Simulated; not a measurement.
Level of theory: DFT PBE, scalar-relativistic, plane waves, PAW, and for the lanthanide a 4f-in-core norm-conserving potential. Cutoff 770 eV, Γ-centred meshes of about 0.25 Å⁻¹ or finer for metals and 0.3 Å⁻¹ for insulators (2π included), Gaussian smearing. No spin polarisation.

A is a structure of RbErSe2 on record, a measured cell (COD). B is the lowest cell that a search over 22 trial structures found without seeing A, relaxed at this level.

A.

```
Rb Er Se
1.0
     2.07705    1.19919    7.85867
    -2.07705    1.19919    7.85867
     0.00000   -2.39837    7.85867
Rb Er Se
1 1 2
Direct
  0.00000 0.00000 0.00000
  0.50000 0.50000 0.50000
  0.23220 0.23220 0.23220
  0.76780 0.76780 0.76780
```

B.

```
Rb Er Se
1.0
     2.10282    1.21406    7.97997
    -2.10282    1.21406    7.97997
     0.00000   -2.42813    7.97997
Rb Er Se
1 1 2
Direct
  0.50000 0.50000 0.50000
  0.00000 0.00000 0.00000
  0.73126 0.73126 0.73126
  0.26874 0.26874 0.26874
```

Question: Did the search find A's structure, and how do the energies compare once A is relaxed?

Answer: A relaxes into the same structure; its volume changes by 4.1 % to 30.56 Å³/atom. The two are level, and the search found it.

Some structure types and database cells were kept out of the candidates from the start, so a known form may be missing.

The lanthanide is trivalent by construction, without f bands, f moments or other valences.

Timing: 3 of the runs behind this (PBE cell relaxation; inputs of 4 atoms) took 83 s to 7.6 min of wall time each, on one thread of Arm Neoverse V1. Launch command: `dft run input.yaml --threads 1 --pin off --max-ram 2816MiB --backend cpu --events-out ev --progress --plain --runs-dir out`. The hosts were shared, and the program was a development build.
